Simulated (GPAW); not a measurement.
Runs of GPAW 26.7.0 on Ti. The structure is cubic, space group Im-3m (No. 229). Conventional cell: a = 3.282 Å, b = 3.282 Å, c = 3.282 Å, α = 90.00°, β = 90.00°, γ = 90.00°. Around Ti (site symmetry m-3m) lie 8 Ti at 2.84 Å. This isn't the form of Ti at room conditions, which is hcp.

```csv
level,gap on the mesh (eV),pressure (GPa),relaxed volume (Å³/atom)
PBEsol,none,0.0,16.47
PBEsol+D3,none,0.0,(a)
PBEsol+D4,none,0.0,(b)
PBEsol+D3(BJ),none,0.0,15.60
PBEsol+D3(BJ)+ATM,none,0.0,15.76
```

Alike in all rows: task relaxation of cell and atoms; potentials or basis PAW data sets generated in the run's folder for this functional, pw; no spin polarisation; cell relaxed; k mesh 11 × 11 × 11; cutoff (eV) 600; smearing fermi-dirac 0.05 eV.

Question: Estimate the missing entries.

Answer: (a) 15.75; (b) 16.30.

Caveats: the real-space grid changes only in steps as the cell moves; pairwise dispersion overbinds metals, which lowers pressure and volume (some runs).

A gap of «none» marks a metal or a gap under the smearing width.

Time and hardware: 5 timed runs behind this needed 26 to 35 s of wall time each (median 29 s), on one thread of Intel Xeon Platinum 8375C (Ice Lake). Of these: PBEsol+D3(BJ) cell relaxation, 26 s; PBEsol cell relaxation, 35 s. This isn't a like-for-like benchmark. The hosts were shared, so the times are rough.
